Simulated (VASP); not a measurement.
# TiSi (Cmmm) in VASP: notebook

The runs below take TiSi through single point, with PBE.

Program: VASP 6.6.1. These are calculated values, not measurements. Logs are shortened: lines on timing, memory, paths and dates and some standing lists are left out, and cuts for length are marked.

### 1 The crystal as given

Symmetry: Cmmm, No. 65, orthorhombic system. The conventional cell has a = 3.632 Å, b = 4.235 Å, c = 3.804 Å, α = 90.00°, β = 90.00°, γ = 90.00°. Around Ti (site symmetry mmm) lie 8 Si at 2.63 to 2.85 Å and 4 Ti at 2.79 Å. Around Si (site symmetry mmm) lie 8 Ti at 2.63 to 2.85 Å and 4 Si at 2.79 Å.

The cell comes from a database or a generator and needn't be the stable form of this composition.

### 2 Single point, PBE

The input, INCAR:

```
ADDGRID = T ; ALGO = Normal
EDIFF = 1E-6 ; ENCUT = 460
GGA = PE ; ISIF = 2
ISMEAR = -1 ; LASPH = T
LCHARG = F ; LREAL = F
LWAVE = F ; NELM = 100
PREC = Accurate ; SIGMA = 0.15
```

The input, KPOINTS:

```
k-points
0
Gamma
  12 12 9
```

The input, POSCAR:

```
TiSi
1.0
    1.8161780000     -2.1176240000      0.0000000000
    1.8161780000      2.1176240000      0.0000000000
    0.0000000000      0.0000000000      3.8039340000
Ti Si
1 1
Direct
    0.5000000000      0.5000000000      0.0000000000
    0.0000000000      0.0000000000      0.5000000000
```

Potentials or basis: VASP PAW PBE potentials, release 64 (Ti_sv, Si).

Started as:

```sh
$ cat potpaw_PBE.64/Ti_sv/POTCAR potpaw_PBE.64/Si/POTCAR > POTCAR
$ mpirun -np 1 vasp_std > vasp.out
```

OUTCAR:

```text
EDIFF = 1E-6
   ENCUT = 460
   GGA = PE
   ISIF = 2
   ISMEAR = -1
   LASPH = T
   LREAL = F
   NELM = 100
   PREC = Accurate

 Found    215 irreducible k-points:

 Following reciprocal coordinates:
            Coordinates               Weight
  0.000000  0.000000  0.000000      1.000000
  0.083333 -0.000000  0.000000      4.000000
  0.166667 -0.000000  0.000000      4.000000
  0.250000 -0.000000  0.000000      4.000000
  0.333333 -0.000000  0.000000      4.000000
  0.416667  0.000000  0.000000      4.000000
   k-points           NKPTS =    215   k-points in BZ     NKDIM =    215   number of bands    NBANDS=     12
   number of dos      NEDOS =    301   number of ions     NIONS =      2
   total plane-waves  NPLWV =  11200
   dimension x,y,z NGX =    20 NGY =   20 NGZ =   28
   dimension x,y,z NGXF=    40 NGYF=   40 NGZF=   56
   ions per type =               1   1
   NGX,Y,Z   is equivalent  to a cutoff of  11.92, 11.92, 12.24 a.u.
   NGXF,Y,Z  is equivalent  to a cutoff of  23.84, 23.84, 24.47 a.u.
 SYSTEM =  unknown system
   PREC   = accura    normal or accurate (medium, high low for compatibility)
   ISTART =      0    job   : 0-new  1-cont  2-samecut
   ICHARG =      2    charge: 1-file 2-atom 10-const
   ISPIN  =      1    spin polarized calculation?
   LNONCOLLINEAR =      F non collinear calculations
   LSORBIT =      F    spin-orbit coupling
   LASPH  =      T    aspherical Exc in radial PAW
   ENCUT  =  460.0 eV  33.81 Ry    5.81 a.u.   4.88  4.88  6.65*2*pi/ulx,y,z
   NELM   =    100;   NELMIN=  2; NELMDL= -5     # of ELM steps
   EDIFF  = 0.1E-05   stopping-criterion for ELM
   LREAL  =      F    real-space projection
[... 7 lines left out ...]
   TEBEG  =    0.0;   TEEND  =   0.0 temperature during run
   PSTRESS=    0.0 pullay stress
   NELECT =      16.0000    total number of electrons
   NUPDOWN=      -1.0000    fix difference up-down
   EMIN   =  10.00;   EMAX   =-10.00  energy-range for DOS
   EFERMI =   0.00;   METHOD = LEGACY
   ISMEAR =    -1;   SIGMA  =   0.15  broadening in eV -4-tet -1-fermi 0-gaus
   EFERMI_NEDOS =   21; number of points for ismear=-14 and -15
   IALGO  =     38    algorithm
   IMIX   =      4    mixing-type and parameters
     AMIX     =   0.40;   BMIX     =  1.00
     AMIX_MAG =   1.60;   BMIX_MAG =  1.00
  volume/ion in A,a.u.               =      14.63        98.73
  Fermi-wavevector in a.u.,A,eV,Ry     =   1.338725  2.529824 24.384157  1.792185
  Thomas-Fermi vector in A             =   2.467173
   LORBIT       =      0    0 simple, 1 ext, 2 COOP (PROOUT), +10 PAW based schemes
   GGA     = PE    functional components
   LHFCALC =     F    Hartree Fock is set to
   AEXX    =    0.0000 exact exchange contribution
   IVDW    =     0    specifies the selected vdW correction
   LEPSILON=     F    determine dielectric tensor
   LRPA    =     F    only Hartree local field effects (RPA)
 non-spin polarized calculation
  energy-cutoff  :      460.00
  volume of cell :       29.26
 maximum number of plane-waves:       672
   NGX =  9   NGY =  9   NGZ = 13

 number of electron      16.0000000 magnetization

 Free energy of the ion-electron system (eV)
  ---------------------------------------------------
  ext. energy  EPLUGINS =         0.00000000
  ---------------------------------------------------
  free energy    TOTEN  =       -14.36321727 eV

  energy without entropy =      -14.26990898  energy(sigma->0) =      -14.31656313

 E-fermi :  10.1228     XC(G=0): -11.7311

 val. band max:       10.1146460878   @ k =  -0.4167   0.2500   0.2222
 cond. band min:      10.1252911662   @ k =  -0.4167   0.3333   0.1111
 fundamental gap:      0.0106450784
 Fermi energy:        10.1227626914

 k-point     1 :       0.0000    0.0000    0.0000
  band No.  band energies     occupation
      1     -46.5806      2.00000
      2     -22.9857      2.00000
      3     -22.5792      2.00000
      4     -22.4727      2.00000
      5      -1.5997      2.00000
      6       7.7269      2.00000
      7       8.4473      1.99997
      8       8.9934      1.99893
      9      11.7843      0.00003
     10      12.4604      0.00000
     11      13.0293      0.00000
     12      15.2898      0.00000

 k-point     2 :       0.0833   -0.0000    0.0000
  band No.  band energies     occupation
      1     -46.5759      2.00000
      2     -22.9810      2.00000
      3     -22.5992      2.00000
      4     -22.4883      2.00000
      5      -1.4602      2.00000
      6       7.8368      2.00000
      7       8.3510      1.99999
      8       8.9904      1.99895
      9      11.9126      0.00001
     10      12.4862      0.00000
     11      12.8624      0.00000
     12      14.4792      0.00000

 k-point     3 :       0.1667   -0.0000    0.0000
  band No.  band energies     occupation
      1     -46.5633      2.00000
      2     -22.9680      2.00000
      3     -22.6808      2.00000
      4     -22.5031      2.00000
      5      -1.0469      2.00000
      6       8.0918      2.00000
      7       8.1074      2.00000
      8       8.8375      1.99962
      9      12.1803      0.00000
     10      12.5125      0.00000
     11      12.6514      0.00000
     12      13.0656      0.00000

 k-point     4 :       0.2500   -0.0000    0.0000
  band No.  band energies     occupation
      1     -46.5459      2.00000
      2     -22.9503      2.00000
      3     -22.8117      2.00000
      4     -22.5018      2.00000
      5      -0.3738      2.00000
      6       7.7491      2.00000
      7       7.8074      2.00000
      8       8.7171      1.99983
      9      12.1610      0.00000
     10      12.3248      0.00000
     11      12.5133      0.00000
     12      13.1647      0.00000

 k-point     5 :       0.3333   -0.0000    0.0000
  band No.  band energies     occupation
      1     -46.5285      2.00000
      2     -22.9455      2.00000
      3     -22.9325      2.00000
      4     -22.4952      2.00000
      5       0.5359      2.00000
      6       6.3578      2.00000
      7       7.5328      2.00000
      8       9.0155      1.99876
      9      11.8767      0.00002
     10      12.3927      0.00000
     11      12.9534      0.00000
     12      13.9276      0.00000

 k-point     6 :       0.4167    0.0000    0.0000
  band No.  band energies     occupation
      1     -46.5157      2.00000
      2     -23.0431      2.00000
      3     -22.9194      2.00000
      4     -22.4894      2.00000
      5       1.6307      2.00000
      6       4.8177      2.00000
      7       7.3436      2.00000
      8       9.2244      1.99500
      9      11.7920      0.00003
     10      12.4377      0.00000
     11      13.7364      0.00000
     12      14.8011      0.00000

 [... further k-points ...]
[... 5 lines left out ...]
  --------------------------------------------------------------------------------------
  -------------------------------------------------------------------------------------
  Total        0.0525748     -0.0329705      0.0169127     -0.0000000      0.0000000      0.0000000
  in kB        2.8788412     -1.8053688      0.9260908     -0.0000000      0.0000000      0.0000000
  external PRESSURE =       0.6665210 kB  Pullay stress =       0.0000000 kB

 VOLUME and BASIS-vectors are now :
 -----------------------------------------------------------------------------
  energy-cutoff  :      460.00
  volume of cell :       29.26
      direct lattice vectors                 reciprocal lattice vectors
     1.816178000 -2.117624000  0.000000000     0.275303412 -0.236113682  0.000000000
     1.816178000  2.117624000  0.000000000     0.275303412  0.236113682  0.000000000
     0.000000000  0.000000000  3.803934000     0.000000000  0.000000000  0.262885739

 POSITION                                       TOTAL-FORCE (eV/Angst)
 -----------------------------------------------------------------------------------
      1.81618      0.00000      0.00000         0.000000      0.000000      0.000000
      0.00000      0.00000      1.90197         0.000000     -0.000000      0.000000
 -----------------------------------------------------------------------------------
    total drift:                                0.000000      0.000000     -0.000000

  FREE ENERGIE OF THE ION-ELECTRON SYSTEM (eV)
  ---------------------------------------------------
  free  energy   TOTEN  =       -14.3632172713 eV

  energy  without entropy=      -14.2699089837  energy(sigma->0) =      -14.31656313
```

stdout:

```text
POSCAR found type information on POSCAR TiSi
 POSCAR found :  2 types and       2 ions
 scaLAPACK will be used
 LDA part: xc-table for (Slater+PW92), standard interpolation
 POSCAR, INCAR and KPOINTS ok, starting setup
 FFT: planning ... GRIDC
 FFT: planning ... GRID_SOFT
 FFT: planning ... GRID
 WAVECAR not read
 entering main loop
```

Run time: 22 s. Hardware: 1 thread of Intel Xeon 6975P-C (Granite Rapids), shared host; peak memory 0.23 GiB.

These settings aren't checked as converged: the numbers below hold their error.

What came out:

| Quantity | Value |
| --- | --- |
| Free energy | -14.3632 eV |
| Pressure | 0.1 GPa |
| Band gap on the k mesh | none (metal or under the smearing width) |

### 3 Single point, PBE

INCAR is that of step 2.

KPOINTS is that of step 2.

The input, POSCAR:

```
TiSi
1.0
    1.8161780000     -2.1176240000      0.0000000000
    1.8161780000      2.1176240000      0.0000000000
    0.0000000000      0.0000000000      3.8039340000
Ti Si
1 1
Direct
    0.4834930000      0.4984350000      0.0139910000
   -0.0019200000      0.0131110000      0.5008130000
```

Potentials or basis: VASP PAW PBE potentials, release 64 (Ti_sv, Si).

Started as:

```sh
$ cat potpaw_PBE.64/Ti_sv/POTCAR potpaw_PBE.64/Si/POTCAR > POTCAR
$ mpirun -np 1 vasp_std > vasp.out
```

OUTCAR:

```text
EDIFF = 1E-6
   ENCUT = 460
   GGA = PE
   ISIF = 2
   ISMEAR = -1
   LASPH = T
   LREAL = F
   NELM = 100
   PREC = Accurate

 Found    650 irreducible k-points:

 Following reciprocal coordinates:
            Coordinates               Weight
  0.000000  0.000000  0.000000      1.000000
  0.083333 -0.000000  0.000000      2.000000
 -0.000000  0.083333  0.000000      2.000000
  0.166667 -0.000000  0.000000      2.000000
 -0.000000  0.166667  0.000000      2.000000
  0.250000 -0.000000  0.000000      2.000000
   k-points           NKPTS =    650   k-points in BZ     NKDIM =    650   number of bands    NBANDS=     12
   number of dos      NEDOS =    301   number of ions     NIONS =      2
   total plane-waves  NPLWV =  11200
   dimension x,y,z NGX =    20 NGY =   20 NGZ =   28
   dimension x,y,z NGXF=    40 NGYF=   40 NGZF=   56
   ions per type =               1   1
   NGX,Y,Z   is equivalent  to a cutoff of  11.92, 11.92, 12.24 a.u.
   NGXF,Y,Z  is equivalent  to a cutoff of  23.84, 23.84, 24.47 a.u.
 SYSTEM =  unknown system
   PREC   = accura    normal or accurate (medium, high low for compatibility)
   ISTART =      0    job   : 0-new  1-cont  2-samecut
   ICHARG =      2    charge: 1-file 2-atom 10-const
   ISPIN  =      1    spin polarized calculation?
   LNONCOLLINEAR =      F non collinear calculations
   LSORBIT =      F    spin-orbit coupling
   LASPH  =      T    aspherical Exc in radial PAW
   ENCUT  =  460.0 eV  33.81 Ry    5.81 a.u.   4.88  4.88  6.65*2*pi/ulx,y,z
   NELM   =    100;   NELMIN=  2; NELMDL= -5     # of ELM steps
   EDIFF  = 0.1E-05   stopping-criterion for ELM
   LREAL  =      F    real-space projection
[... 7 lines left out ...]
   TEBEG  =    0.0;   TEEND  =   0.0 temperature during run
   PSTRESS=    0.0 pullay stress
   NELECT =      16.0000    total number of electrons
   NUPDOWN=      -1.0000    fix difference up-down
   EMIN   =  10.00;   EMAX   =-10.00  energy-range for DOS
   EFERMI =   0.00;   METHOD = LEGACY
   ISMEAR =    -1;   SIGMA  =   0.15  broadening in eV -4-tet -1-fermi 0-gaus
   EFERMI_NEDOS =   21; number of points for ismear=-14 and -15
   IALGO  =     38    algorithm
   IMIX   =      4    mixing-type and parameters
     AMIX     =   0.40;   BMIX     =  1.00
     AMIX_MAG =   1.60;   BMIX_MAG =  1.00
  volume/ion in A,a.u.               =      14.63        98.73
  Fermi-wavevector in a.u.,A,eV,Ry     =   1.338725  2.529824 24.384157  1.792185
  Thomas-Fermi vector in A             =   2.467173
   LORBIT       =      0    0 simple, 1 ext, 2 COOP (PROOUT), +10 PAW based schemes
   GGA     = PE    functional components
   LHFCALC =     F    Hartree Fock is set to
   AEXX    =    0.0000 exact exchange contribution
   IVDW    =     0    specifies the selected vdW correction
   LEPSILON=     F    determine dielectric tensor
   LRPA    =     F    only Hartree local field effects (RPA)
 non-spin polarized calculation
  energy-cutoff  :      460.00
  volume of cell :       29.26
 maximum number of plane-waves:       672
   NGX =  9   NGY =  9   NGZ = 13

 number of electron      16.0000000 magnetization

 Free energy of the ion-electron system (eV)
  ---------------------------------------------------
  ext. energy  EPLUGINS =         0.00000000
  ---------------------------------------------------
  free energy    TOTEN  =       -14.34411734 eV

  energy without entropy =      -14.25137679  energy(sigma->0) =      -14.29774707

 E-fermi :  10.1202     XC(G=0): -11.7293

 val. band max:       10.1195713277   @ k =   0.5000   0.2500   0.3333
 cond. band min:      10.1229096114   @ k =   0.2500  -0.4167  -0.3333
 fundamental gap:      0.0033382837
 Fermi energy:        10.1202198080

 k-point     1 :       0.0000    0.0000    0.0000
  band No.  band energies     occupation
      1     -46.5803      2.00000
      2     -22.9856      2.00000
      3     -22.5799      2.00000
      4     -22.4732      2.00000
      5      -1.5986      2.00000
      6       7.6924      2.00000
      7       8.4807      1.99996
      8       8.9871      1.99895
      9      11.7765      0.00003
     10      12.4572      0.00000
     11      13.0256      0.00000
     12      15.2953      0.00000

 k-point     2 :       0.0833   -0.0000    0.0000
  band No.  band energies     occupation
      1     -46.5756      2.00000
      2     -22.9809      2.00000
      3     -22.5999      2.00000
      4     -22.4888      2.00000
      5      -1.4592      2.00000
      6       7.7954      2.00000
      7       8.3906      1.99998
      8       8.9840      1.99897
      9      11.9027      0.00001
     10      12.4829      0.00000
     11      12.8593      0.00000
     12      14.4901      0.00000
[... 46 lines left out ...]
 k-point     6 :       0.2500   -0.0000    0.0000
  band No.  band energies     occupation
      1     -46.5456      2.00000
      2     -22.9501      2.00000
      3     -22.8125      2.00000
      4     -22.5023      2.00000
      5      -0.3731      2.00000
      6       7.6761      2.00000
      7       7.8770      2.00000
      8       8.7124      1.99983
      9      12.1452      0.00000
     10      12.3223      0.00000
     11      12.4971      0.00000
     12      13.1966      0.00000

 [... further k-points ...]
[... 5 lines left out ...]
  --------------------------------------------------------------------------------------
  -------------------------------------------------------------------------------------
  Total        0.1203928     -0.0160697      0.1050482     -0.0000169     -0.0001386     -0.0770154
  in kB        6.5923595     -0.8799312      5.7521320     -0.0009252     -0.0075885     -4.2171409
  external PRESSURE =       3.8215201 kB  Pullay stress =       0.0000000 kB

 VOLUME and BASIS-vectors are now :
 -----------------------------------------------------------------------------
  energy-cutoff  :      460.00
  volume of cell :       29.26
      direct lattice vectors                 reciprocal lattice vectors
     1.816178000 -2.117624000  0.000000000     0.275303412 -0.236113682  0.000000000
     1.816178000  2.117624000  0.000000000     0.275303412  0.236113682  0.000000000
     0.000000000  0.000000000  3.803934000     0.000000000  0.000000000  0.262885739

 POSITION                                       TOTAL-FORCE (eV/Angst)
 -----------------------------------------------------------------------------------
      1.78336      0.03164      0.05322         0.331802      0.000179     -0.414463
      1.83650     -2.08579      1.90506        -0.331802     -0.000179      0.414463
 -----------------------------------------------------------------------------------
    total drift:                                0.000029     -0.000009      0.000132

  FREE ENERGIE OF THE ION-ELECTRON SYSTEM (eV)
  ---------------------------------------------------
  free  energy   TOTEN  =       -14.3441173419 eV

  energy  without entropy=      -14.2513767895  energy(sigma->0) =      -14.29774707
```

OSZICAR:

```text
N       E                     dE             d eps       ncg     rms          rms(c)
DAV:   1     0.105323217783E+03    0.10532E+03   -0.80454E+03 15604   0.137E+03
DAV:   2    -0.544380306545E+01   -0.11077E+03   -0.10714E+03 15880   0.341E+02
DAV:   3    -0.154711665949E+02   -0.10027E+02   -0.97457E+01 29276   0.881E+01
DAV:   4    -0.159042363011E+02   -0.43307E+00   -0.43083E+00 18980   0.162E+01
DAV:   5    -0.159214325875E+02   -0.17196E-01   -0.17191E-01 23388   0.295E+00    0.113E+01
DAV:   6    -0.145331256872E+02    0.13883E+01   -0.10083E+01 19588   0.378E+01    0.393E+00
DAV:   7    -0.143562872412E+02    0.17684E+00   -0.11910E+00 18684   0.127E+01    0.274E+00
DAV:   8    -0.143461957859E+02    0.10091E-01   -0.16695E-01 17492   0.460E+00    0.682E-01
DAV:   9    -0.143434713011E+02    0.27245E-02   -0.20790E-02 18108   0.195E+00    0.307E-01
DAV:  10    -0.143441329269E+02   -0.66163E-03   -0.18735E-03 20932   0.475E-01    0.633E-02
DAV:  11    -0.143441195651E+02    0.13362E-04   -0.22132E-04 18092   0.133E-01    0.573E-02
DAV:  12    -0.143441182905E+02    0.12745E-05   -0.24032E-05 19360   0.543E-02    0.153E-02
DAV:  13    -0.143441173419E+02    0.94866E-06   -0.14350E-06 12748   0.152E-02
   1 F= -.14344117E+02 E0= -.14297747E+02  d E =-.927406E-01
```

stdout:

```text
POSCAR found type information on POSCAR TiSi
 POSCAR found :  2 types and       2 ions
 scaLAPACK will be used
 LDA part: xc-table for (Slater+PW92), standard interpolation
 POSCAR, INCAR and KPOINTS ok, starting setup
 FFT: planning ... GRIDC
 FFT: planning ... GRID_SOFT
 FFT: planning ... GRID
 WAVECAR not read
 entering main loop
```

Run time: 58 s. Hardware: 1 thread of Intel Xeon 6975P-C (Granite Rapids), shared host; peak memory 0.35 GiB.

The run converged, but some of its settings lie outside the range that counts as converged, so its numbers aren't taken as properties of the crystal.

Results:

- Free energy: -14.3441 eV
- Pressure: 0.4 GPa
- Largest force: 0.531 eV/Å
- Band gap on the k mesh: none (metal or under the smearing width)

### 4 Single point, PBE

The input, INCAR:

```
ADDGRID = F ; ALGO = Normal
EDIFF = 1E-6 ; ENCUT = 460
GGA = PE ; ISIF = 2
ISMEAR = -1 ; LASPH = F
LCHARG = F ; LREAL = F
LWAVE = F ; NELM = 100
PREC = Accurate ; SIGMA = 0.15
```

KPOINTS is that of step 3.

The input, POSCAR:

```
TiSi
1.0
    1.8161780000     -2.1176240000      0.0000000000
    1.8161780000      2.1176240000      0.0000000000
    0.0000000000      0.0000000000      3.8039340000
Ti Si
1 1
Direct
    0.5000000000      0.5000000000      0.0000000000
    0.0000000000      0.0000000000      0.5000000000
```

Started as:

```sh
$ cat potpaw_PBE.64/Ti_sv/POTCAR potpaw_PBE.64/Si/POTCAR > POTCAR
$ mpirun -np 1 vasp_std > vasp.out
```

Wall time 20 s (1 thread of Intel Xeon 6975P-C (Granite Rapids), shared host); peak memory 0.18 GiB.

These settings aren't checked as converged: the numbers below hold their error.

Results:

```yaml
Free_energy: -14.3618 eV
Pressure: 0.1 GPa
Band_gap_on_the_k_mesh: none (metal or under the smearing width)
```

### 5 The reference run

An earlier run on the cell as given: functional PBEsol; potentials or basis VASP PAW PBE potentials, release 64 (Ti_sv, Si); cutoff 520 eV; k mesh 10 × 10 × 7; occupations fermi-dirac, width 0.05 eV; no spin polarisation.

- Pressure: -4.3 GPa
- Band gap on the k mesh: none (metal or under the smearing width)
